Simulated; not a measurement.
Theory: DFT PBE, scalar-relativistic, plane waves, PAW. Settings: cutoff 420 eV, Γ-centred meshes spaced at most about 0.3 Å⁻¹, and about 0.25 Å⁻¹ or finer for metals (2π included), Gaussian smearing. Spin is collinear in cells that carry moments; the others ran without spin or lost their moments.

Each guess is relaxed in cell and atoms at zero pressure, on a coarse mesh first where it starts far from rest and then on a converged one. The steps can't lower the symmetry of the start, but it can rise. Energies are static (0 K, no zero-point motion).

Two unrelaxed guesses for ZrSnTe:

A.

Space group Cmmm (No. 65). a = 4.602 Å, b = 8.094 Å, c = 4.477 Å, α = 90.00°, β = 90.00°, γ = 90.00°
```tsv
atom	site	symmetry	x	y	z
Zr	2d	mmm	0.0000	0.0000	0.5000
Sn	2a	mmm	0.0000	0.0000	0.0000
Te	2b	mmm	0.5000	0.0000	0.0000
```

B.

Space group P4mm (No. 99). a = 4.625 Å, b = 4.625 Å, c = 4.549 Å, α = 90.00°, β = 90.00°, γ = 90.00°
```csv
atom,site,symmetry,x,y,z
Zr,1a,4mm,0.0000,0.0000,0.3794
Sn,1b,4mm,0.5000,0.5000,0.7972
Te,1b,4mm,0.5000,0.5000,0.2794
```

Problem. Do they relax into the same structure? If not, which is lower?

Solution. No. B ends lower, by 1.26 eV/atom. A: Cmmm at 27.8 Å³/atom → P4/mmm at 34.8 Å³/atom; B: P4mm at 32.4 Å³/atom → P4mm at 27.4 Å³/atom. Counting Te atoms around Sn and Zr (those within 1.25 times the shortest such distance or 1.15 times the sum of covalent radii, 1.27 where that leaves under three; a plus sign parts nearer from farther groups; the shortest distance is added where it exceeds 1.18 times the sum of covalent radii), the end of A has Zr 8 from 4.2 Å, Sn 4 and the end of B has Zr 4, Sn 1+1. End of A. Conventional cell: a = 4.259 Å, c = 5.754 Å. Zr is surrounded by 2 Sn at 2.88 Å; Sn is surrounded by 2 Zr at 2.88 Å and 4 Te at 3.01 Å; Te has 4 Sn at 3.01 Å. End of B. Conventional cell: a = 3.571 Å, c = 6.443 Å. Around Zr lie 4 Te at 2.98 Å, 4 Sn at 3.14 Å and 4 Zr at 3.57 Å; Sn has 1 Te at 3.01 Å, 4 Zr at 3.14 Å, 1 Te at 3.44 Å and 4 Sn at 3.57 Å; Te has 4 Zr at 2.98 Å, 1 Sn at 3.01 Å, 1 Sn at 3.44 Å and 4 Te at 3.57 Å.

Ends held by symmetry can be saddle points. Neither end is the lowest form computed: that has space group P4/nmm (No. 129), is reached from a Materials Project cell and lies 242 meV/atom below the better end. These runs have no spin–orbit coupling, which can matter for Te. The magnetic state reached may not be the lowest. Some types were kept out of the candidates beforehand, so the set may lack a known form.
